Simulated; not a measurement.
WSeS, a slab with vacuum:

```
CELL_PARAMETERS angstrom
3.24783 0.00000 0.00000
-1.62392 2.81270 0.00000
0.00000 0.00000 22.77338
ATOMIC_POSITIONS crystal
W 0.33333 0.66667 0.45132
W 0.00000 0.00000 0.15055
Se 0.00000 0.00000 0.37720
Se 0.00000 0.00000 0.52538
S 0.33333 0.66667 0.21810
S 0.33333 0.66667 0.08305
```

Base run:

| Property | Result |
| --- | --- |
| Program | unnamed code |
| Functional | PBEsol |
| Potentials or basis | built-in PAW |
| Cutoff | 420 eV |
| Density cutoff | 1680 eV |
| k mesh | 9 × 9 × 2 |
| Occupations | fermi-dirac, width 0.05 eV |
| Spin | no spin polarisation |
| Hubbard terms | W d U = 6 eV |

Its results: band gap on the k mesh 0.27 eV, direct; largest force 0.110 eV/Å.

Problem. After a change of settings the same cell gave: band gap on the k mesh 0.54 eV, direct; largest force 0.104 eV/Å. Which change was it?
A. hubbard terms from W d U = 6 eV to W d U = 4 eV
B. functional from PBEsol to r2SCAN; cutoff from 420 eV to 500 eV; density cutoff from 1680 eV to 2000 eV; hubbard terms from W d U = 6 eV to none; hubbard projectors from ortho-atomic (the default) to none
C. functional from PBEsol to LDA; hubbard terms from W d U = 6 eV to none; hubbard projectors from ortho-atomic (the default) to none
D. hubbard terms from W d U = 6 eV to none; hubbard projectors from ortho-atomic (the default) to none

Solution. A.

Caveats: spin-orbit coupling is left out, which moves the levels of the heavy elements; the PAW data sets come from PBE, with cores solved anew for the run's functional, which leaves a small shift of forces and pressure.

Not every run made on this cell is shown here.

Wall-clock times with 6 atoms in the input: PBEsol+U band structure (7 runs), 22 to 40 s each; PBEsol band structure, 34 s; LDA band structure, 72 s; r2SCAN band structure, 79 s; PBEsol band structure with spin-orbit coupling, 5.1 min. They ran on 2 threads of various AMD EPYC and Intel Xeon processors. Each time covers all that its run computed. The hosts were shared with other jobs. The program was a development build.
